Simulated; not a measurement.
## Molecular dynamics of Mg$_{16}$Al$_{12}$H

The input (input.yaml):

```yaml
accuracy: low
crystal:
  lattice:
    - [5.307668, -7.509671, 0.0]
    - [5.307668, 7.509671, 0.0]
    - [-5.298453, 0.0, 7.460748]
  atoms:
    - { symbol: Mg, position: [0.41565075, 0.44908224, 0.65198212] }
    - { symbol: Mg, position: [0.02863395, 0.0253146, 0.34062764] }
    - { symbol: Mg, position: [0.98761377, 1.01420663, 0.91453517] }
    - { symbol: Mg, position: [0.7465883, 0.70427969, 0.31525138] }
    - { symbol: Mg, position: [0.63010664, 0.34981707, 1.01959162] }
    - { symbol: Mg, position: [0.66393306, 0.44754542, 0.4172221] }
    - { symbol: Mg, position: [0.33261466, 0.00562118, 0.56514541] }
    - { symbol: Mg, position: [0.39621833, -0.02245857, 0.96749038] }
    - { symbol: Mg, position: [-0.00296964, 0.58426668, 0.30017285] }
    - { symbol: Mg, position: [0.73078816, 0.32619666, 0.65965122] }
    - { symbol: Mg, position: [0.28661029, 0.67285911, 0.7056418] }
    - { symbol: Mg, position: [0.58636684, -0.00680661, 0.33681519] }
    - { symbol: Mg, position: [0.02164574, 0.37251671, 0.97937672] }
    - { symbol: Mg, position: [0.03497504, 0.37926506, 0.65284075] }
    - { symbol: Mg, position: [0.36462684, 0.71595811, 0.44016345] }
    - { symbol: Mg, position: [0.39366193, 0.60427608, 1.05309429] }
    - { symbol: Al, position: [0.21986022, 0.18279044, 0.74129096] }
    - { symbol: Al, position: [0.35414771, 0.32994386, 0.0960207] }
    - { symbol: Al, position: [0.79797878, 0.63000028, 0.99018291] }
    - { symbol: Al, position: [0.018969, 0.83253613, 0.64681447] }
    - { symbol: Al, position: [0.35708063, 0.14059961, 0.35219623] }
    - { symbol: Al, position: [0.04001069, 0.71249318, 0.8787428] }
    - { symbol: Al, position: [0.15796657, 0.77646613, 0.20204181] }
    - { symbol: Al, position: [0.81725742, 0.2198848, 0.17585865] }
    - { symbol: Al, position: [0.64951986, 0.0339185, 0.80005212] }
    - { symbol: Al, position: [0.18165988, 0.36405119, 0.3048502] }
    - { symbol: Al, position: [0.74850251, -0.0656312, 0.605368] }
    - { symbol: Al, position: [0.64088331, 0.82339505, 1.00041018] }
    - { symbol: H, position: [0.43716236, 0.41031061, 0.97822028] }
basis:
  ecutwfc: 420.0
kpoints:
  mp_grid: { grid: [1, 1, 1] }
hamiltonian:
  xc: pbesol
scf:
  occupations: { method: fermi_dirac, width: 0.05 }
  lower_state_search: "off"
md:
  timestep: 0.75
  n_steps: 160
  ensemble: nvt_langevin
  temperature: 2400.0
  initial_velocities: maxwell_boltzmann
  seed: 832686
  friction: 0.01
```

Command:

```bash
$ dft run input.yaml --threads 1 --pin off --max-ram 3072MiB --backend cpu --events-out ev --progress --plain --runs-dir out
```

It goes on from the last frame of an earlier run, with new velocities.

Output, in part (step lines):

```
md step     0: t =     0.00 fs  T =  2317.2 K  F+E_penalty+E_count = -36888.57873663 eV  E_kin = 8.686272 eV  (11 SCF iters)
md step     1: t =     0.75 fs  T =  2297.1 K  F+E_penalty+E_count = -36888.55911013 eV  E_kin = 8.610858 eV  (7 SCF iters)
md step     2: t =     1.50 fs  T =  2265.5 K  F+E_penalty+E_count = -36888.53021950 eV  E_kin = 8.492194 eV  (7 SCF iters)
md step     3: t =     2.25 fs  T =  2297.5 K  F+E_penalty+E_count = -36888.49961334 eV  E_kin = 8.612430 eV  (7 SCF iters)
md step     4: t =     3.00 fs  T =  2248.5 K  F+E_penalty+E_count = -36888.46537216 eV  E_kin = 8.428731 eV  (7 SCF iters)
md step     5: t =     3.75 fs  T =  2214.1 K  F+E_penalty+E_count = -36888.42878509 eV  E_kin = 8.299753 eV  (5 SCF iters)
md step     6: t =     4.50 fs  T =  2140.1 K  F+E_penalty+E_count = -36888.38606435 eV  E_kin = 8.022387 eV  (5 SCF iters)
md step     7: t =     5.25 fs  T =  2057.3 K  F+E_penalty+E_count = -36888.33728104 eV  E_kin = 7.711755 eV  (4 SCF iters)
[... lines left out ...]
md step   160: t =   120.00 fs  T =  2423.9 K  F+E_penalty+E_count = -36887.20360392 eV  E_kin = 9.085977 eV  (8 SCF iters)
```

The steps, from the saved trajectory:

```json
{"time (fs)": "0.0", "T (K)": "2317", "potential energy less start (eV)": "0.000"}
{"time (fs)": "3.8", "T (K)": "2214", "potential energy less start (eV)": "0.150"}
{"time (fs)": "7.5", "T (K)": "2167", "potential energy less start (eV)": "0.378"}
{"time (fs)": "11.2", "T (K)": "2139", "potential energy less start (eV)": "0.651"}
{"time (fs)": "15.0", "T (K)": "2080", "potential energy less start (eV)": "0.917"}
{"time (fs)": "18.8", "T (K)": "2097", "potential energy less start (eV)": "1.152"}
{"time (fs)": "22.5", "T (K)": "2077", "potential energy less start (eV)": "1.259"}
{"time (fs)": "26.2", "T (K)": "2021", "potential energy less start (eV)": "1.249"}
{"time (fs)": "30.0", "T (K)": "1970", "potential energy less start (eV)": "1.311"}
{"time (fs)": "33.8", "T (K)": "1988", "potential energy less start (eV)": "1.260"}
{"time (fs)": "37.5", "T (K)": "2343", "potential energy less start (eV)": "0.819"}
{"time (fs)": "41.2", "T (K)": "2261", "potential energy less start (eV)": "0.556"}
{"time (fs)": "45.0", "T (K)": "2413", "potential energy less start (eV)": "0.302"}
{"time (fs)": "48.8", "T (K)": "2391", "potential energy less start (eV)": "0.367"}
{"time (fs)": "52.5", "T (K)": "2257", "potential energy less start (eV)": "0.799"}
{"time (fs)": "56.2", "T (K)": "2195", "potential energy less start (eV)": "1.426"}
{"time (fs)": "60.0", "T (K)": "2215", "potential energy less start (eV)": "1.753"}
{"time (fs)": "63.8", "T (K)": "2264", "potential energy less start (eV)": "1.825"}
{"time (fs)": "67.5", "T (K)": "2375", "potential energy less start (eV)": "1.846"}
{"time (fs)": "71.2", "T (K)": "2244", "potential energy less start (eV)": "2.026"}
{"time (fs)": "75.0", "T (K)": "2034", "potential energy less start (eV)": "2.258"}
{"time (fs)": "78.8", "T (K)": "2246", "potential energy less start (eV)": "2.454"}
{"time (fs)": "82.5", "T (K)": "2241", "potential energy less start (eV)": "2.366"}
{"time (fs)": "86.2", "T (K)": "2274", "potential energy less start (eV)": "2.156"}
{"time (fs)": "90.0", "T (K)": "2106", "potential energy less start (eV)": "2.056"}
{"time (fs)": "93.8", "T (K)": "2120", "potential energy less start (eV)": "1.818"}
{"time (fs)": "97.5", "T (K)": "2117", "potential energy less start (eV)": "1.651"}
{"time (fs)": "101.2", "T (K)": "2208", "potential energy less start (eV)": "1.554"}
{"time (fs)": "105.0", "T (K)": "2323", "potential energy less start (eV)": "1.369"}
{"time (fs)": "108.8", "T (K)": "2462", "potential energy less start (eV)": "1.372"}
{"time (fs)": "112.5", "T (K)": "2358", "potential energy less start (eV)": "1.306"}
{"time (fs)": "116.2", "T (K)": "2398", "potential energy less start (eV)": "1.237"}
{"time (fs)": "120.0", "T (K)": "2424", "potential energy less start (eV)": "1.375"}
```

The run went to its last step. A run of 0.12 ps of so small a system gives no equilibrium averages. Limits of this set-up: coarse k mesh, odd electron count without spin, low accuracy level.

Mean squared displacements from the first frame to the last, about the centre of mass: Mg 0.61 Å², Al 0.32 Å², H 4.10 Å².

Last frame:

```xyz
29
Lattice="5.3077 -7.5097 0.0000 5.3077 7.5097 0.0000 -5.2985 0.0000 7.4607" Properties=species:S:1:pos:R:3
Mg 0.750 -0.150 4.612
Mg -2.066 0.063 2.832
Mg 5.376 -0.119 7.315
Mg 5.778 -0.226 2.401
Mg -0.166 -1.430 7.232
Mg 4.066 -1.764 3.987
Mg -1.403 -2.592 4.003
Mg -2.538 -2.723 7.601
Mg 1.074 4.024 3.078
Mg 1.664 -2.850 4.761
Mg 2.490 2.957 5.371
Mg 1.423 -4.814 2.437
Mg -3.612 3.407 7.586
Mg -1.929 2.672 4.620
Mg 3.612 2.512 2.805
Mg -0.131 2.577 7.247
Al -1.980 0.401 5.946
Al 3.524 0.212 1.007
Al 2.416 -0.776 7.694
Al 1.051 5.933 5.092
Al 1.442 -1.100 2.470
Al -1.103 5.130 6.199
Al 4.601 5.290 1.388
Al 4.159 -4.293 1.688
Al -0.459 -3.809 6.176
Al 1.143 1.548 2.592
Al 0.785 -5.541 4.727
Al 2.849 2.025 7.436
H -0.588 1.338 5.839
```

Run time: 11 min on 1 thread of Intel(R) Xeon(R) Platinum 8175M CPU @ 2.50GHz (Skylake/Cascade Lake), with other jobs on the host, peak memory 0.69 GiB.
